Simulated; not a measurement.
## Band structure of NaCoO₂

```yaml
crystal:
  lattice:
    - [1.44068, 0.83178, 5.14666]
    - [-1.44068, 0.83178, 5.14666]
    - [0.00000, -1.66356, 5.14666]
  atoms:
    - { symbol: Na, position: [0.00000, 0.00000, 0.00000] }
    - { symbol: Co, position: [0.50000, 0.50000, 0.50000] }
    - { symbol: O, position: [0.23059, 0.23059, 0.23059] }
    - { symbol: O, position: [0.76941, 0.76941, 0.76941] }
```

Atoms are numbered in the order listed.

The cell is the one relaxed in the Materials Project (mp-18921), not relaxed further here; entries there can be hypothetical.

All numbers below come from an electronic-structure code, DFT, r2SCAN, all-electron LAPW, scalar-relativistic.

Numerical set-up: a Γ-centred 11×11×11 k mesh, Fermi–Dirac smearing of 0.01 eV, basis error target 0.5 meV/atom, no spin polarisation.

Points in fractions of the reciprocal vectors of this cell: Γ (0, 0, 0), T (0.5, 0.5, 0.5), H2 (0.816, 0.184, 0.5), H0 (0.5, -0.184, 0.184), L (0.5, 0, 0), S0 (0.342, -0.342, 0), S2 (0.658, 0, 0.342), F (0.5, 0, 0.5). The path joins them by straight lines in the order Γ–T–H2–H0–L–Γ–S0–S2–F; legs that retrace an earlier one aren't tabulated. Energies are in eV from the top of the valence band.

Problem. Metal or insulator at this level of theory?

Solution. An insulator or semiconductor: gap 1.79 eV.

Problem. Tabulate bands 19 to 24, counted from the lowest band of the run, along the path.

Solution. 
```tsv
k (1/Å)	point	band 19	band 20	band 21	band 22	band 23	band 24
0.00	Γ	-1.23	-1.23	-0.26	2.79	2.79	5.03
0.15		-1.23	-1.23	-0.22	2.80	2.80	5.22
0.31		-1.23	-1.23	-0.16	2.81	2.81	5.74
0.46		-1.22	-1.22	-0.12	2.83	2.83	6.41
0.61	T	-1.22	-1.22	-0.10	2.83	2.83	6.83
0.95		-0.96	-0.80	-0.01	2.31	2.72	7.22
1.30		-0.91	-0.47	-0.18	1.97	2.47	7.92
1.64		-0.84	-0.63	-0.31	2.26	2.33	8.86
1.99	H2	-1.06	-0.42	-0.34	2.29	2.33	10.04
2.10		-1.06	-0.40	-0.35	2.28	2.33	10.12
2.20		-1.06	-0.39	-0.36	2.28	2.33	10.15
2.31		-1.06	-0.40	-0.35	2.28	2.33	10.12
2.42	H0	-1.06	-0.42	-0.34	2.29	2.33	10.04
2.62		-1.03	-0.45	-0.31	2.26	2.34	10.28
2.82		-0.96	-0.59	-0.32	2.34	2.37	10.10
3.02		-0.96	-0.72	-0.40	2.32	2.61	10.00
3.22	L	-1.02	-0.77	-0.44	2.30	2.74	9.96
3.54		-0.92	-0.66	-0.33	2.11	2.70	8.80
3.86		-0.88	-0.55	-0.17	1.96	2.65	7.20
4.18		-0.96	-0.81	-0.19	2.41	2.72	5.71
4.49	Γ	-1.23	-1.23	-0.26	2.79	2.79	5.03
4.87		-0.94	-0.70	-0.19	2.37	2.64	5.91
5.24		-0.88	-0.33	-0.30	2.25	2.28	7.65
5.61		-0.85	-0.62	-0.22	2.16	2.42	9.38
5.99	S0	-1.06	-0.39	-0.36	2.28	2.33	10.15
6.09		-1.06	-0.38	-0.36	2.28	2.33	10.18
6.19		-1.06	-0.38	-0.37	2.27	2.33	10.20
6.29		-1.06	-0.38	-0.36	2.28	2.33	10.18
6.40	S2	-1.06	-0.39	-0.36	2.28	2.33	10.15
6.57		-1.03	-0.52	-0.33	2.34	2.36	9.64
6.74		-1.01	-0.64	-0.39	2.42	2.47	9.11
6.91		-1.06	-0.74	-0.45	2.44	2.66	8.67
7.09	F	-1.13	-0.77	-0.46	2.44	2.75	8.49
```

The run behind this (4 atoms in its input) took 59 s (wall time) on one thread (processor not recorded). The program was a development build.
